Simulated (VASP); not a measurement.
# AlGaN2 in VASP: one cell, several levels of theory, part 2 of 2

VASP 6.6.1, plane waves, PAW. Earlier steps stand in the parts before.

## 3. r2SCAN

INCAR reads:

```
ENCUT = 520.000000
SIGMA = 0.010000
EDIFF = 1.00e-07
ALGO = Normal
METAGGA = R2SCAN
PREC = Accurate
IBRION = -1
ISIF = 2
ISMEAR = 0
NBANDS = 21
NELM = 120
NSW = 0
LASPH = .TRUE.
LCHARG = .FALSE.
LWAVE = .FALSE.
LREAL = .FALSE.
```

KPOINTS reads:

```
KPOINTS created by Atomic Simulation Environment
0
Gamma
8 8 6
0 0 0
```

KPOINTS_OPT reads:

```
special points
6
Reciprocal
0.0000000000 0.0000000000 0.0000000000 1
0.0000000000 0.5000000000 0.0000000000 1
0.5000000000 0.5000000000 0.0000000000 1
0.0000000000 0.0000000000 0.5000000000 1
0.0000000000 0.5000000000 0.5000000000 1
0.5000000000 0.5000000000 0.5000000000 1
```

POSCAR reads:

```
Al Ga N
 1.0000000000000000
     3.2909988873999998    0.0000000000000000    0.0000000000000000
     0.0000000000000000    3.2909988873999998    0.0000000000000000
     0.0000000000000000    0.0000000000000000    4.6376654479999999
 Al  Ga  N
   1   1   2
Cartesian
  1.6454994436999997  1.6454994436999997  2.3188327240000000
  0.0000000000000000 -0.0000000000000000 -0.0000000000000000
  1.6454994436999997  0.0000000000000000  3.4268759948265397
 -0.0000000000000000  1.6454994436999997  1.2107894531734595
```

Launch:

```
> mpirun -np 1 vasp_std
```

Standard output, without the iteration lines:

```text
POSCAR found type information on POSCAR AlGaN
 POSCAR found :  3 types and       4 ions
 -----------------------------------------------------------------------------
|                                                                             |
|                                                                             |
|     You enforced a specific xc type in the INCAR file but a different       |
|     I HOPE YOU KNOW WHAT YOU ARE DOING!                                     |
|                                                                             |
 -----------------------------------------------------------------------------

 LDA part: xc-table for (None), standard interpolation
 POSCAR, INCAR and KPOINTS ok, starting setup
 FFT: planning ... GRIDC
 FFT: planning ... GRID_SOFT
 FFT: planning ... GRID
 WAVECAR not read
 entering main loop
 Start KPOINTS_OPT (optional k-point list driver)
k-point batch [1-6\6]
```

OSZICAR:

```text
N       E                     dE             d eps       ncg     rms          rms(c)
DAV:   1     0.160664699945E+03    0.16066E+03   -0.13233E+04  2760   0.177E+03
DAV:   2    -0.269077231796E+02   -0.18757E+03   -0.17548E+03  2803   0.418E+02
DAV:   3    -0.489911998252E+02   -0.22083E+02   -0.21816E+02  2972   0.112E+02
DAV:   4    -0.496502128003E+02   -0.65901E+00   -0.65773E+00  3009   0.212E+01
DAV:   5    -0.496651983119E+02   -0.14986E-01   -0.14984E-01  2897   0.299E+00    0.106E+01
DAV:   6    -0.402885592523E+02    0.93766E+01   -0.10579E+01  3833   0.433E+01    0.389E+00
DAV:   7    -0.405504632937E+02   -0.26190E+00   -0.11804E+00  2640   0.903E+00    0.283E+00
DAV:   8    -0.405917695120E+02   -0.41306E-01   -0.15024E-01  3127   0.668E+00    0.734E-01
DAV:   9    -0.405798414548E+02    0.11928E-01   -0.48256E-02  3483   0.419E+00    0.274E-01
DAV:  10    -0.405802996325E+02   -0.45818E-03   -0.52707E-03  2760   0.544E-01    0.184E-01
DAV:  11    -0.405806577770E+02   -0.35814E-03   -0.80144E-04  2870   0.359E-01    0.825E-02
DAV:  12    -0.405805319509E+02    0.12583E-03   -0.27545E-04  3674   0.270E-01    0.164E-02
DAV:  13    -0.405805300228E+02    0.19282E-05   -0.36340E-05  2725   0.409E-02    0.565E-03
DAV:  14    -0.405805311279E+02   -0.11051E-05   -0.14709E-06  3739   0.234E-02    0.116E-03
DAV:  15    -0.405805305699E+02    0.55792E-06   -0.22399E-07  2073   0.723E-03    0.130E-03
DAV:  16    -0.405805299565E+02    0.61347E-06   -0.42534E-08  1490   0.223E-03    0.546E-04
DAV:  17    -0.405805300754E+02   -0.11892E-06   -0.17177E-08  1415   0.121E-03    0.159E-04
DAV:  18    -0.405805300214E+02    0.54035E-07   -0.46116E-09  1375   0.114E-03
   1 F= -.40580530E+02 E0= -.40580530E+02  d E =-.130721E-49
       N       E                     dE             ncg
DAV:   1     0.266419408681E+04   -0.37297E+04      268
DAV:   2     0.159001493208E+04   -0.10742E+04      270
DAV:   3     0.146140730405E+04   -0.12861E+03      287
DAV:   4     0.145728914446E+04   -0.41182E+01      319
DAV:   5     0.145721331012E+04   -0.75834E-01      298
DAV:   6     0.145721030795E+04   -0.30022E-02      375
DAV:   7     0.145721028636E+04   -0.21589E-04      311
DAV:   8     0.145721028591E+04   -0.44630E-06      380
DAV:   9     0.145721028591E+04   -0.27987E-08      207
```

OUTCAR, selected sections:

```text
k-points           NKPTS =     60   k-points in BZ     NKDIM =     60   number of bands    NBANDS=     21

   NELECT =      26.0000    total number of electrons

   dimension x,y,z NGX =    24 NGY =   24 NGZ =   36
   dimension x,y,z NGXF=    48 NGYF=   48 NGZF=   72

  energy-cutoff  :      520.00
  volume of cell :       50.23
      direct lattice vectors                 reciprocal lattice vectors
     3.290998887  0.000000000  0.000000000     0.303859112  0.000000000  0.000000000
     0.000000000  3.290998887  0.000000000     0.000000000  0.303859112  0.000000000
     0.000000000  0.000000000  4.637665448     0.000000000  0.000000000  0.215625730

 k-points in reciprocal lattice and weights: KPOINTS created by Atomic Simulation Env
   0.00000000  0.00000000  0.00000000       0.003
   0.12500000  0.00000000  0.00000000       0.010
   0.25000000  0.00000000  0.00000000       0.010
   0.37500000  0.00000000  0.00000000       0.010
   0.50000000  0.00000000  0.00000000       0.005
   0.12500000  0.12500000  0.00000000       0.010
   0.25000000  0.12500000  0.00000000       0.021
   0.37500000  0.12500000  0.00000000       0.021
[... 52 more k-points ...]

 E-fermi :   4.1520

 k-point     1 :       0.0000    0.0000    0.0000
  band No.  band energies     occupation
      1     -11.2865      2.00000
      2     -10.2770      2.00000
      3      -9.3833      2.00000
      4      -9.3833      2.00000
      5      -9.3253      2.00000
      6      -9.2395      2.00000
      7      -8.2326      2.00000
      8      -1.0894      2.00000
      9       1.9797      2.00000
     10       1.9797      2.00000
     11       3.8970      2.00000
     12       4.0498      2.00000
     13       4.0498      2.00000
     14       6.3627      0.00000
     15       7.9750      0.00000
     16      11.5260      0.00000
     17      14.9974      0.00000
     18      14.9974      0.00000
     19      15.1117      0.00000
     20      16.4137      0.00000
     21      18.4458      0.00000

 k-point     2 :       0.1250    0.0000    0.0000
  band No.  band energies     occupation
      1     -11.1829      2.00000
      2     -10.2771      2.00000
      3      -9.3817      2.00000
      4      -9.3761      2.00000
      5      -9.3109      2.00000
      6      -9.2465      2.00000
      7      -8.1986      2.00000
      8      -0.9720      2.00000
      9       1.4215      2.00000
     10       2.0885      2.00000
     11       3.1309      2.00000
     12       3.7574      2.00000
     13       4.0241      2.00000
     14       7.1776      0.00000
     15       8.4854      0.00000
     16      11.9120      0.00000
     17      14.6415      0.00000
     18      15.1180      0.00000
     19      15.2701      0.00000
     20      16.2495      0.00000
     21      18.0047      0.00000

 k-point     3 :       0.2500    0.0000    0.0000
  band No.  band energies     occupation
      1     -10.9166      2.00000
      2     -10.2839      2.00000
      3      -9.3778      2.00000
      4      -9.3458      2.00000
      5      -9.2632      2.00000
      6      -9.2412      2.00000
      7      -8.1666      2.00000
      8      -0.7276      2.00000
      9       0.5579      2.00000
     10       1.7063      2.00000
     11       2.3904      2.00000
     12       3.2376      2.00000
     13       3.9250      2.00000
     14       8.4205      0.00000
     15       9.5348      0.00000
     16      12.3694      0.00000
     17      14.2564      0.00000
     18      15.1041      0.00000
     19      15.3852      0.00000
     20      15.7213      0.00000
     21      17.2064      0.00000

 k-point     4 :       0.3750    0.0000    0.0000
  band No.  band energies     occupation
      1     -10.6276      2.00000
      2     -10.3038      2.00000
      3      -9.3738      2.00000
      4      -9.3179      2.00000
      5      -9.2800      2.00000
      6      -9.0300      2.00000
      7      -8.2788      2.00000
      8      -0.7844      2.00000
      9       0.3431      2.00000
     10       0.7802      2.00000
     11       2.4015      2.00000
     12       2.8089      2.00000
     13       3.7113      2.00000
     14       9.6362      0.00000
     15      10.7328      0.00000
     16      12.0131      0.00000
     17      13.5035      0.00000
     18      14.3710      0.00000
     19      15.0889      0.00000
     20      15.5685      0.00000
     21      16.3624      0.00000

 k-point     5 :       0.5000    0.0000    0.0000
  band No.  band energies     occupation
      1     -10.4966      2.00000
      2     -10.3241      2.00000
      3      -9.3721      2.00000
      4      -9.3081      2.00000
      5      -9.2870      2.00000
      6      -8.7762      2.00000
      7      -8.4911      2.00000
      8      -0.8331      2.00000
      9      -0.1131      2.00000
     10       1.4620      2.00000
     11       1.4658      2.00000
     12       3.1251      2.00000
     13       3.4803      2.00000
     14      10.5196      0.00000
     15      11.2811      0.00000
     16      12.1100      0.00000
     17      12.2012      0.00000
     18      14.0768      0.00000
     19      14.8344      0.00000
     20      15.6833      0.00000
     21      15.9248      0.00000

 k-point     6 :       0.1250    0.1250    0.0000
  band No.  band energies     occupation
      1     -11.0843      2.00000
      2     -10.2757      2.00000
      3      -9.3932      2.00000
      4      -9.3529      2.00000
      5      -9.2946      2.00000
      6      -9.2526      2.00000
      7      -8.1658      2.00000
      8      -0.8614      2.00000
      9       1.4899      2.00000
     10       1.5906      2.00000
     11       2.7440      2.00000
     12       3.6068      2.00000
     13       3.7121      2.00000
     14       7.7749      0.00000
     15       9.0055      0.00000
     16      12.1960      0.00000
     17      14.1690      0.00000
     18      15.3431      0.00000
     19      15.5391      0.00000
     20      16.0961      0.00000
     21      16.8158      0.00000

 k-point     7 :       0.2500    0.1250    0.0000
  band No.  band energies     occupation
      1     -10.8352      2.00000
      2     -10.2782      2.00000
      3      -9.3883      2.00000
      4      -9.3237      2.00000
      5      -9.2752      2.00000
      6      -9.2032      2.00000
      7      -8.1322      2.00000
      8      -0.6470      2.00000
      9       0.6775      2.00000
     10       1.5905      2.00000
     11       1.8902      2.00000
     12       3.1840      2.00000
     13       3.4965      2.00000
     14       8.7641      0.00000
     15       9.9833      0.00000
     16      12.2895      0.00000
     17      13.8944      0.00000
     18      15.1151      0.00000
     19      15.4843      0.00000
     20      15.8976      0.00000
     21      16.2369      0.00000

 k-point     8 :       0.3750    0.1250    0.0000
  band No.  band energies     occupation
      1     -10.5738      2.00000
      2     -10.2916      2.00000
      3      -9.3781      2.00000
      4      -9.3021      2.00000
      5      -9.2912      2.00000
      6      -8.9716      2.00000
      7      -8.2359      2.00000
      8      -0.7475      2.00000
      9       0.3503      2.00000
     10       0.8669      2.00000
     11       2.3008      2.00000
     12       2.4921      2.00000
     13       3.2897      2.00000
     14       9.7020      0.00000
     15      10.7974      0.00000
     16      11.8451      0.00000
     17      13.2977      0.00000
     18      14.2680      0.00000
     19      14.8144      0.00000
     20      16.2612      0.00000
     21      16.4031      0.00000

 k-point     9 :       0.5000    0.1250    0.0000
  band No.  band energies     occupation
      1     -10.4613      2.00000
      2     -10.3047      2.00000
      3      -9.3741      2.00000
      4      -9.2992      2.00000
      5      -9.2929      2.00000
      6      -8.7020      2.00000
      7      -8.4479      2.00000
      8      -0.8273      2.00000
      9      -0.0935      2.00000
     10       1.5382      2.00000
     11       1.5444      2.00000
     12       2.7646      2.00000
     13       3.0205      2.00000
     14      10.5040      0.00000
     15      10.6306      0.00000
     16      11.8604      0.00000
     17      12.8307      0.00000
     18      13.8326      0.00000
     19      14.5627      0.00000
     20      16.2962      0.00000
     21      16.4626      0.00000

[... the tables of k-points 10 to 60 left out ...]

  Total       -6.7402392     -6.7402392     -6.6735396      0.0000000      0.0000000      0.0000000
  in kB     -214.9963107   -214.9963107   -212.8687638      0.0000000      0.0000000      0.0000000
  external PRESSURE =    -214.2871284 kB  Pullay stress =       0.0000000 kB

 POSITION                                       TOTAL-FORCE (eV/Angst)
 -----------------------------------------------------------------------------------
      1.64550      1.64550      2.31883         0.000000      0.000000      0.000000
      0.00000      0.00000      0.00000         0.000000     -0.000000      0.000000
      1.64550      0.00000      3.42688        -0.000000     -0.000000     -0.066846
      0.00000      1.64550      1.21079        -0.000000     -0.000000      0.066846
 -----------------------------------------------------------------------------------
    total drift:                                0.000000      0.000000     -0.000000

  FREE ENERGIE OF THE ION-ELECTRON SYSTEM (eV)
  ---------------------------------------------------
  free  energy   TOTEN  =       -40.5805300214 eV

  energy  without entropy=      -40.5805300214  energy(sigma->0) =      -40.58053002
```

It took 2.3 min on 1 MPI rank of Intel Xeon Platinum 8488C, shared host; peak memory 0.24 GiB.

The levels at the points of KPOINTS_OPT are read from vasprun.xml.

Near the gap, in eV above the top of the last filled band v; c is the band after it:

```csv
point,v−1,v,c,c+1
Γ,0.00,0.00,2.31,3.93
X,-0.92,-0.57,6.47,7.23
M,-2.00,-1.97,3.74,3.74
Z,-0.89,-0.89,5.16,5.19
R,-0.56,-0.48,4.67,6.20
A,-2.76,-2.76,6.42,6.42
```

r2SCAN gives a direct gap of 2.31 eV at Γ. The pressure is -21.43 GPa, and the largest force is 0.067 eV/Å, on atom 3 (N).

## 4. Summary

What follows sums up all 2 parts.

```
 level  gap (eV)  pressure (GPa)  largest force (eV/Å)
   PBE      1.85          -16.44                 0.111
r2SCAN      2.31          -21.43                 0.067
```

**Reading.** The gap spans 1.85 eV (PBE) to 2.31 eV (r2SCAN). At this one volume the pressure spans -21.4 GPa (r2SCAN) to -16.4 GPa (PBE): PBE wants the largest cell and r2SCAN the smallest. Forces up to 0.11 eV/Å (PBE) show atoms off their equilibrium places at that level; the least is 0.067 eV/Å (r2SCAN).
